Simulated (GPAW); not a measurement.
# CuF2 (P4/mmm) in GPAW: convergence with plane-wave cutoff (eV)

Aim: find how far plane-wave cutoff (eV) must go before the results for CuF2 settle, at r2SCAN. This setting moves, with any that are tied to it; all else stays.

Everything below comes from runs of GPAW 26.7.0. Logs are shortened: lines on timing, memory, paths and dates and some standing lists are left out, and cuts for length are marked. The log counts tension as positive stress, the text compression.

## 1. The structure

Symmetry: P4/mmm, No. 123, tetragonal system. The conventional cell has a = 3.747 Å, b = 3.747 Å, c = 3.607 Å, α = 90.00°, β = 90.00°, γ = 90.00°. Cu (site symmetry 4/mmm) has 4 F at 1.87 Å as nearest neighbours. F (site symmetry mmm) has 2 Cu at 1.87 Å as nearest neighbours.

The cell comes from a database or a generator and needn't be the stable form of this composition.

## 2. With plane-wave cutoff (eV) 300

Contents of run.py:

```python
from ase.dft.bandgap import bandgap
from ase.io import read, write
from ase.units import GPa
from gpaw import GPAW, PW

atoms = read('POSCAR')

calc = GPAW(mode=PW(300),
            xc='MGGA_X_R2SCAN+MGGA_C_R2SCAN',
            kpts={'size': (6, 6, 6), 'gamma': True},
            occupations={'name': 'fermi-dirac', 'width': 0.05},
            nbands=25,
            convergence={'density': 1e-05, 'energy': 1e-05},
            maxiter=100,
            txt='gpaw.txt')
atoms.calc = calc
energy = atoms.get_potential_energy()
forces = atoms.get_forces()
stress = atoms.get_stress()
calc.write('gs.gpw')
write('result.traj', atoms)
print(f'Energy: {energy:.6f} eV')
print('Forces (eV/A):')
print(forces.round(4))
print('Stress (GPa):', (stress / GPa).round(3))
print('Fermi level:', round(calc.get_fermi_level(), 4), 'eV')
print(f'Gap: {bandgap(calc)[0]:.4f} eV, direct: {bandgap(calc, direct=True)[0]:.4f} eV')
```

Contents of POSCAR:

```
CuF2
1.0
    3.7470110000      0.0000000000      0.0000000000
    0.0000000000      3.7470110000      0.0000000000
    0.0000000000      0.0000000000      3.6073050000
Cu F
1 2
Direct
    0.0000000000      0.0000000000      0.0000000000
    0.0000000000      0.5000000000      0.0000000000
    0.5000000000      0.0000000000      0.0000000000
```

Potentials or basis: GPAW PAW data sets (gpaw-data 1.2.1), pw.

Command:

```sh
$ OMP_NUM_THREADS=1 python run.py
```

Wall time 33 s (1 thread of Arm Neoverse V1, shared host); peak memory 0.23 GiB.

What came out:

```
Free energy            : -5.4792 eV
Pressure               : -165.6 GPa
Band gap on the k mesh : none (metal or under the smearing width)
```

## 3. With plane-wave cutoff (eV) 350

run.py: that of step 2 with these lines changed.

```diff
@@ -7,3 +7,3 @@
 
-calc = GPAW(mode=PW(300),
+calc = GPAW(mode=PW(350),
             xc='MGGA_X_R2SCAN+MGGA_C_R2SCAN',
```

POSCAR is that of step 2.

Potentials or basis: GPAW PAW data sets (gpaw-data 1.2.1), pw.

Command:

```sh
$ OMP_NUM_THREADS=1 python run.py
```

Wall time 50 s (1 thread of Arm Neoverse V1, shared host); peak memory 0.23 GiB.

What came out:

| Property | Result |
| --- | --- |
| Free energy | -14.2696 eV |
| Pressure | -86.7 GPa |
| Band gap on the k mesh | none (metal or under the smearing width) |

## 4. With plane-wave cutoff (eV) 400

run.py: that of step 3 with these lines changed.

```diff
@@ -7,3 +7,3 @@
 
-calc = GPAW(mode=PW(350),
+calc = GPAW(mode=PW(400),
             xc='MGGA_X_R2SCAN+MGGA_C_R2SCAN',
```

POSCAR is that of step 3.

Command:

```sh
$ OMP_NUM_THREADS=1 python run.py
```

Wall time 73 s (1 thread of Arm Neoverse V1, shared host); peak memory 0.24 GiB.

What came out:

```yaml
Free_energy: -18.1235 eV
Pressure: -41.5 GPa
Band_gap_on_the_k_mesh: none (metal or under the smearing width)
```

## 5. With plane-wave cutoff (eV) 500

run.py: that of step 4 with these lines changed.

```diff
@@ -7,3 +7,3 @@
 
-calc = GPAW(mode=PW(400),
+calc = GPAW(mode=PW(500),
             xc='MGGA_X_R2SCAN+MGGA_C_R2SCAN',
```

POSCAR is that of step 4.

Command:

```sh
$ OMP_NUM_THREADS=1 python run.py
```

Run time: 57 s. Hardware: 1 thread of Arm Neoverse V1, shared host; peak memory 0.25 GiB.

What came out:

- Free energy: -20.1470 eV
- Pressure: -6.9 GPa
- Band gap on the k mesh: none (metal or under the smearing width)

## 6. With plane-wave cutoff (eV) 600

run.py: that of step 5 with these lines changed.

```diff
@@ -7,3 +7,3 @@
 
-calc = GPAW(mode=PW(500),
+calc = GPAW(mode=PW(600),
             xc='MGGA_X_R2SCAN+MGGA_C_R2SCAN',
```

POSCAR is that of step 5.

Potentials or basis: GPAW PAW data sets (gpaw-data 1.2.1), pw.

Command:

```sh
$ OMP_NUM_THREADS=1 python run.py
```

It took 2 min on 1 thread of Arm Neoverse V1, shared host; peak memory 0.27 GiB.

It converged, with:

```
Free energy            : -20.3118 eV
Pressure               : -1.8 GPa
Band gap on the k mesh : none (metal or under the smearing width)
```

## 7. With plane-wave cutoff (eV) 700

run.py: that of step 6 with these lines changed.

```diff
@@ -7,3 +7,3 @@
 
-calc = GPAW(mode=PW(600),
+calc = GPAW(mode=PW(700),
             xc='MGGA_X_R2SCAN+MGGA_C_R2SCAN',
```

POSCAR is that of step 6.

Command:

```sh
$ OMP_NUM_THREADS=1 python run.py
```

Run time: 2.2 min. Hardware: 1 thread of Arm Neoverse V1, shared host; peak memory 0.28 GiB.

The run converged. Its results:

```yaml
Free_energy: -20.3547 eV
Pressure: -2.9 GPa
Band_gap_on_the_k_mesh: none (metal or under the smearing width)
```

## 8. With plane-wave cutoff (eV) 800

run.py: that of step 7 with these lines changed.

```diff
@@ -7,3 +7,3 @@
 
-calc = GPAW(mode=PW(700),
+calc = GPAW(mode=PW(800),
             xc='MGGA_X_R2SCAN+MGGA_C_R2SCAN',
```

POSCAR is that of step 7.

Command:

```sh
$ OMP_NUM_THREADS=1 python run.py
```

It took 2.1 min on 1 thread of Arm Neoverse V1, shared host; peak memory 0.3 GiB.

Results (log left out):

```yaml
Free_energy: -20.4536 eV
Pressure: -3.4 GPa
Band_gap_on_the_k_mesh: none (metal or under the smearing width)
```

## 9. With plane-wave cutoff (eV) 1000

run.py: that of step 8 with these lines changed.

```diff
@@ -7,3 +7,3 @@
 
-calc = GPAW(mode=PW(800),
+calc = GPAW(mode=PW(1000),
             xc='MGGA_X_R2SCAN+MGGA_C_R2SCAN',
```

POSCAR is that of step 8.

Potentials or basis: GPAW PAW data sets (gpaw-data 1.2.1), pw.

Command:

```sh
$ OMP_NUM_THREADS=1 python run.py
```

Run time: 3.6 min. Hardware: 1 thread of Arm Neoverse V1, shared host; peak memory 0.34 GiB.

It converged, with:

```
Free energy            : -20.6113 eV
Pressure               : -2.7 GPa
Band gap on the k mesh : none (metal or under the smearing width)
```

## 10. With plane-wave cutoff (eV) 1200

run.py: that of step 9 with these lines changed.

```diff
@@ -7,3 +7,3 @@
 
-calc = GPAW(mode=PW(1000),
+calc = GPAW(mode=PW(1200),
             xc='MGGA_X_R2SCAN+MGGA_C_R2SCAN',
```

POSCAR is that of step 9.

Potentials or basis: GPAW PAW data sets (gpaw-data 1.2.1), pw.

Command:

```sh
$ OMP_NUM_THREADS=1 python run.py
```

gpaw.txt:

```text
__  _  _
 | _ |_)|_||  |
 |__||  | ||/\| - 26.7.0

Input parameters:
  mode=PW(ecut=1200.0),
  convergence={'density': 1e-05, 'energy': 1e-05},
  kpts=MonkhorstPack(size=(6, 6, 6), gamma=True),
  maxiter=100,
  nbands=25,
  occupations=Occupations(name='fermi-dirac', width=0.05),
  xc=XC(name='MGGA_X_R2SCAN+MGGA_C_R2SCAN')

Diagonalizing LCAO Hamiltonian
Converting LCAO to pw mode
   .--------.
  /|        |
 * |        |
 | |        |
 | .--------.
 |/        /
 Cu--F----*

Atoms  # Å, Bohr magnetons
|   | symbol |        x |        y |        z |    initial magnetic moments |
|---|--------|----------|----------|----------|-----------------------------|
| 0 |     Cu | 0.000000 | 0.000000 | 0.000000 | ( 0.0000,  0.0000,  0.0000) |
| 1 |      F | 0.000000 | 1.873506 | 0.000000 | ( 0.0000,  0.0000,  0.0000) |
| 2 |      F | 1.873506 | 0.000000 | 0.000000 | ( 0.0000,  0.0000,  0.0000) |

Unit cell  # Å
| periodic |        x |        y |        z |  lengths |    angles |
|----------|----------|----------|----------|----------|-----------|
|      yes | 3.747011 | 0.000000 | 0.000000 | 3.747011 | 90.000000 |
|      yes | 0.000000 | 3.747011 | 0.000000 | 3.747011 | 90.000000 |
|      yes | 0.000000 | 0.000000 | 3.607305 | 3.607305 | 90.000000 |

Number of symmetries: 16
Symmetry operations  # r_c * U_cc + t_c -> r_c
|    | kind |            matrix            |
|----|------|------------------------------|
|  0 |  E   |  1, 0, 0,  0, 1, 0,  0, 0, 1 |
|  1 |  σ   |  1, 0, 0,  0, 1, 0,  0, 0,-1 |
|  2 |  σ   |  1, 0, 0,  0,-1, 0,  0, 0, 1 |
|  3 |  C2  |  1, 0, 0,  0,-1, 0,  0, 0,-1 |
|  4 |  σ   |  0, 1, 0,  1, 0, 0,  0, 0, 1 |
|  5 |  C2  |  0, 1, 0,  1, 0, 0,  0, 0,-1 |
|  6 |  C4  |  0, 1, 0, -1, 0, 0,  0, 0, 1 |
|  7 |  S4  |  0, 1, 0, -1, 0, 0,  0, 0,-1 |
|  8 |  C4  |  0,-1, 0,  1, 0, 0,  0, 0, 1 |
|  9 |  S4  |  0,-1, 0,  1, 0, 0,  0, 0,-1 |
| 10 |  σ   |  0,-1, 0, -1, 0, 0,  0, 0, 1 |
| 11 |  C2  |  0,-1, 0, -1, 0, 0,  0, 0,-1 |
| 12 |  σ   | -1, 0, 0,  0, 1, 0,  0, 0, 1 |
| 13 |  C2  | -1, 0, 0,  0, 1, 0,  0, 0,-1 |
| 14 |  C2  | -1, 0, 0,  0,-1, 0,  0, 0, 1 |
| 15 |  i   | -1, 0, 0,  0,-1, 0,  0, 0,-1 |

BZ-sampling:
  Number of BZ points: 216
  Number of IBZ points: 40

  Monkhorst-Pack size: [6, 6, 6]
  Monkhorst-Pack shift: [0.08333333333333333, 0.08333333333333333, 0.08333333333333333]

K-points  # in reciprocal-cell coordinates
|     |                                coordinates |     weight |
|-----|--------------------------------------------|------------|
|   0 | (  0.00000000,   0.00000000,   0.00000000) | 0.00462963 |
|   1 | (  0.00000000,   0.00000000,   0.16666667) | 0.00925926 |
|   2 | (  0.00000000,   0.00000000,   0.33333333) | 0.00925926 |
|   3 | (  0.00000000,   0.00000000,   0.50000000) | 0.00462963 |
|   4 | (  0.16666667,   0.00000000,   0.00000000) | 0.01851852 |
|   5 | (  0.16666667,   0.00000000,   0.16666667) | 0.03703704 |
|   6 | (  0.16666667,   0.00000000,   0.33333333) | 0.03703704 |
|   7 | (  0.16666667,   0.00000000,   0.50000000) | 0.01851852 |
|   8 | (  0.16666667,   0.16666667,   0.00000000) | 0.01851852 |
|   9 | (  0.16666667,   0.16666667,   0.16666667) | 0.03703704 |
| ... |                                            |            |
|  39 | (  0.50000000,   0.50000000,   0.50000000) | 0.00462963 |

Plane wave coefficients: 4808
Cutoff: 1200.0 eV

Spin-components: 1 (collinear spins)
Bands:           25
Projectors:      16
Spin-degeneracy: 2
Datatype:        complex128

Parallelization:
  kpt:    1
  domain: 1
  band:   1

Density:
  Valence electrons: 25.0
  Components: 1
  Grid points: [30 30 30]
  Charge: 0.0  # |e|

Potential:
  Grid points: [30 30 30]

species:
  Cu:
    name:    Copper
    Z:       29.0
    valence: 11
    core:    18
    charge:  0.0  # [|e|]
    compensation charges:
      type: gauss
      rc: 0.33  # [Å]
      lmax: 2
    cutoffs:
      filter: 2.06  # [Å]
      core: 2.43  # [Å]
    projectors
    | kind |    occ | energy [eV] | rcut [Å] |
    |------|--------|-------------|----------|
    |   4s |  1.000 |      -4.609 |    1.164 |
    |   4p |  0.000 |      -0.698 |    1.164 |
    |   3d | 10.000 |      -5.039 |    1.058 |
    |    s |        |      22.603 |    1.164 |
    |    p |        |      26.513 |    1.164 |
    |    d |        |      22.172 |    1.058 |

    Using partial waves for Cu as LCAO basis

  F:
    name:    Fluorine
    Z:       9.0
    valence: 7
    core:    2
    charge:  0.0  # [|e|]
    compensation charges:
      type: gauss
      rc: 0.20  # [Å]
      lmax: 2
    cutoffs:
      filter: 1.14  # [Å]
      core: 0.74  # [Å]
    projectors
    | kind |    occ | energy [eV] | rcut [Å] |
    |------|--------|-------------|----------|
    |   2s |  2.000 |     -29.898 |    0.635 |
    |   2p |  5.000 |     -11.110 |    0.635 |
    |    s |        |      -2.687 |    0.635 |
    |    p |        |      16.102 |    0.635 |
    |    d |        |       0.000 |    0.635 |

    Using partial waves for F as LCAO basis

Reference energy: -50449.613412  # eV

eigensolver:
  PPCG
  Converge bands: occupied
  niter=2

density mixing:
  MSR1-Mixer
  Pratt-step length: 0.05
  Maximum mixing coefficient: 0.75
  Old densities: 10
  SVD Regularization: 0.005
  Good broyden scale: 1.0
  Trust region scale: 1.0
  Backstep threshold: 4.0
  History deletion threshold: 6.0
  Fourier metric: weight=20.0, sigma=0.015

occupation numbers:
  Fermi-Dirac:
    width: 0.0500  # eV

poisson solver:
  ecut: 9600.0  # eV

xc functional:
  name: MGGA_X_R2SCAN+MGGA_C_R2SCAN with 2 nearest neighbor stencil

convergence criteria:
- Maximum integral of absolute [dens]ity change: 1e-05 electrons / valence electron
- Maximum [total energy] change in last 3 cyles: 1e-05 eV / valence electron
- Maximum integral of absolute [eigenst]ate change: 4e-08 eV^2 / valence electron
maximum number of iterations: 100

SCF iterations
|iter     | |      energy | eigst |  dens |
|---------|-|-------------|-------|-------|
|iter:   1| |  -31.109625 | -0.11 |       |
|iter:   2| |  -22.624522 | -0.87 | -1.01 |
|iter:   3| |  -20.881531 | -0.77 | -1.06 |
|iter:   4| |  -20.688695 | -1.48 | -1.36 |
|iter:   5| |  -20.665904 | -1.70 | -1.52 |
|iter:   6| |  -20.661080 | -2.62 | -1.88 |
|iter:   7| |  -20.659865 | -3.72 | -2.45 |
|iter:   8| |  -20.659628 | -4.18 | -2.82 |
|iter:   9| |  -20.659619c| -6.02 | -3.45 |
|iter:  10| |  -20.659616c| -6.66 | -3.82 |
|iter:  11| |  -20.659615c| -7.05 | -4.17 |
|iter:  12| |  -20.659615c| -7.67c| -5.07c|

Converged in 12 steps
Energy contributions relative to reference atoms: (reference = -50449.613412)

Energy contributions:
  Kinetic:           9.731558
  Coulomb:         -10.576319
  Zero:             -0.095248
  External:          0.000000
  Xc:              -19.712194
  Entropy:          -0.014824
  Spinorbit:         0.000000
  ----------------------------
  Free energy:     -20.667027
  Extrapolated:    -20.659615

dipole moment: (-19.251000, -19.251000, -29.319649)  # |e|*Ang

Fermi level: -0.952
Eigenvalues  # (at kpt = [0.000, 0.000, 0.000])
| band index |      eig [eV] | occ [0-2] |
|------------|---------------|-----------|
|          0 |       -25.045 |     2.000 |
|        ... |               |           |
|          5 |        -3.940 |     2.000 |
|          6 |        -3.821 |     2.000 |
|          7 |        -3.821 |     2.000 |
|          8 |        -3.434 |     2.000 |
|          9 |        -2.937 |     2.000 |
|         10 |        -2.926 |     2.000 |
[... 8 lines left out ...]
|         19 |        15.919 |     0.000 |
|         20 |        19.543 |     0.000 |
|        ... |               |           |
|         24 |        22.594 |     0.000 |

No gap
No difference between direct/indirect transitions

Forces  # eV/Ang
|       x |       y |       z |
|---------|---------|---------|
| 0.00000 | 0.00000 | 0.00000 |  # Cu   0
| 0.00000 | 0.00000 | 0.00000 |  # F    1
| 0.00000 | 0.00000 | 0.00000 |  # F    2

Stress tensor  # eV/Ang^3
|        x |        y |        z |
|----------|----------|----------|
| 0.016256 | 0.000000 | 0.000000 |
| 0.000000 | 0.016256 | 0.000000 |
| 0.000000 | 0.000000 | 0.005510 |

# Writing to gs.gpw (mode='')
```

stdout:

```text
Energy: -20.659615 eV
Forces (eV/A):
[[0. 0. 0.]
 [0. 0. 0.]
 [0. 0. 0.]]
Stress (GPa): [2.604 2.604 0.883 0.    0.    0.   ]
Fermi level: -0.9521 eV
Gap: 0.0000 eV, direct: 0.0000 eV
```

Run time: 4.6 min. Hardware: 1 thread of Arm Neoverse V1, shared host; peak memory 0.38 GiB.

Results:

```
Free energy            : -20.6670 eV
Pressure               : -2.0 GPa
Band gap on the k mesh : none (metal or under the smearing width)
```

## 11. The series at a glance

| plane-wave cutoff (eV) | energy less the tightest run, at zero smearing (meV/atom) | pressure (GPa) | SCF cycles | CPU time (s) | peak memory (GiB) |
| --- | --- | --- | --- | --- | --- |
| 300 | 5062.54 | -165.63 | 12 | 33 | 0.23 |
| 350 | 2132.50 | -86.69 | 12 | 50 | 0.23 |
| 400 | 847.85 | -41.50 | 13 | 73 | 0.24 |
| 500 | 173.35 | -6.92 | 12 | 57 | 0.25 |
| 600 | 118.39 | -1.78 | 12 | 120 | 0.27 |
| 700 | 104.10 | -2.87 | 12 | 130 | 0.28 |
| 800 | 71.14 | -3.44 | 12 | 130 | 0.3 |
| 1000 | 18.59 | -2.73 | 12 | 220 | 0.34 |
| 1200 | 0.00 | -2.03 | 12 | 270 | 0.38 |

Not settled before the last step: the energy (to 1 meV/atom), the pressure (to 0.1 GPa). The tightest run that finished is the yardstick and may itself not be fully converged.

Caveats: with these Cu and Au data sets, volumes or pressures lay over 1.5 % or 2 GPa off other programs in two to four cells of ten; the PAW data sets were made with another functional, which shifts forces and pressure a little; an odd number of electrons without spin polarisation forces a metal; a magnetic or distorted state may lie lower; the run has no spin polarisation; semilocal functionals often make such compounds metallic where correlation or magnetic order opens a gap, which also shifts bond lengths.
